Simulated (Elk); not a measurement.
Band structure of TiH₂

```
Ti H
1.0
     0.00000    2.21580    2.21580
     2.21580    0.00000    2.21580
     2.21580    2.21580    0.00000
Ti H
1 2
Direct
  0.00000 0.00000 0.00000
  0.25000 0.25000 0.25000
  0.75000 0.75000 0.75000
```

Atom numbers follow the list: Ti1, H2, H3.

The geometry is COD entry 1532053, unchecked; take it as a test cell.

Method: DFT, PBE, all-electron APW+lo, Dirac cores, scalar-relativistic bands (Elk 11.2.3 with local patches).

The runs use a Γ-centred 11×11×11 k mesh, Fermi–Dirac smearing of 0.0816 eV, R·Kmax = 8 on the mean sphere radius, lmax = 10, no spin polarisation; no run of a second program bears this one out, and levels, gaps and moments can depend on Elk's basis and start.

Points in fractions of the reciprocal vectors of this cell: Γ (0, 0, 0), X (0.5, 0, 0.5), U (0.625, 0.25, 0.625), K (0.375, 0.375, 0.75), L (0.5, 0.5, 0.5), W (0.5, 0.25, 0.75). The path joins them by straight lines in the order Γ–X–U–K–Γ–L–W–X; legs that retrace an earlier one aren't tabulated. Energies are in eV from the Fermi level.

Q: List the levels at X between -14 and 8 eV.

A: -5.94, -5.24, -2.98, 2.37, 2.40 (×2), 7.08, 7.61 (×2), 7.80.

Q: List the levels at U between -14 and 8 eV.

A: -5.96, -5.40, -2.24, 1.48, 2.04, 3.49, 4.16, 6.94.

Q: List the levels at K between -14 and 8 eV.

A: -5.96, -5.40, -2.24, 1.48, 2.04, 3.49, 4.16, 6.94.

Q: What is the band gap?

A: None at this level of theory (metallic, semimetallic, or a small gap that the functional closes).

The Elk run behind this (3 atoms in its input) needed 70 s of wall time on one thread (processor not recorded).
